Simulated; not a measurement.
**Relaxing AlCuCl4**

Computed with an electronic-structure code, DFT PBEsol, scalar-relativistic, plane waves, PAW. Cutoff 420 eV, Γ-centred k mesh, Gaussian smearing, no spin polarisation in the final step.

This is the end of a relaxation of cell and atoms.

```yaml
crystal:
  lattice:
    - [5.41367, 0.00000, 0.00000]
    - [0.00000, 5.41367, 0.00000]
    - [0.00000, 0.00000, 9.87756]
  atoms:
    - { symbol: Al, position: [0.00000, 0.50000, 0.25000] }
    - { symbol: Al, position: [0.50000, 0.00000, 0.75000] }
    - { symbol: Cu, position: [0.00000, 0.00000, 0.00000] }
    - { symbol: Cu, position: [0.00000, 0.00000, 0.50000] }
    - { symbol: Cl, position: [0.26876, 0.23331, 0.87403] }
    - { symbol: Cl, position: [0.73124, 0.76669, 0.87403] }
    - { symbol: Cl, position: [0.23331, 0.26876, 0.37403] }
    - { symbol: Cl, position: [0.26876, 0.76669, 0.62597] }
    - { symbol: Cl, position: [0.73124, 0.23331, 0.62597] }
    - { symbol: Cl, position: [0.23331, 0.73124, 0.12597] }
    - { symbol: Cl, position: [0.76669, 0.26876, 0.12597] }
    - { symbol: Cl, position: [0.76669, 0.73124, 0.37403] }
```

Formation energies are uncorrected and refer to the elements' standard structures at the same level (Cl₂ as a molecule).

(1) What space group does it have?

(2) What is its formation energy per atom?

(3) Is it a metal?

## Answers

(1) P-42c (No. 112). Conventional cell: a = 5.414 Å, c = 9.878 Å. Al has 4 Cl at 2.16 Å; Cu has 4 Cl at 2.29 Å; around Cl lie 1 Al at 2.16 Å and 1 Cu at 2.29 Å.

(2) -1.206 eV/atom.

(3) No, the gap on the 4×4×4 mesh is 2.59 eV.

The final run used a 4×4×4 mesh on its 12-atom cell and 0.02 eV smearing.

Cost: 2 runs of about 0.81 core-minutes in all, on AMD EPYC 9R45 (Zen 5) (shared hosts).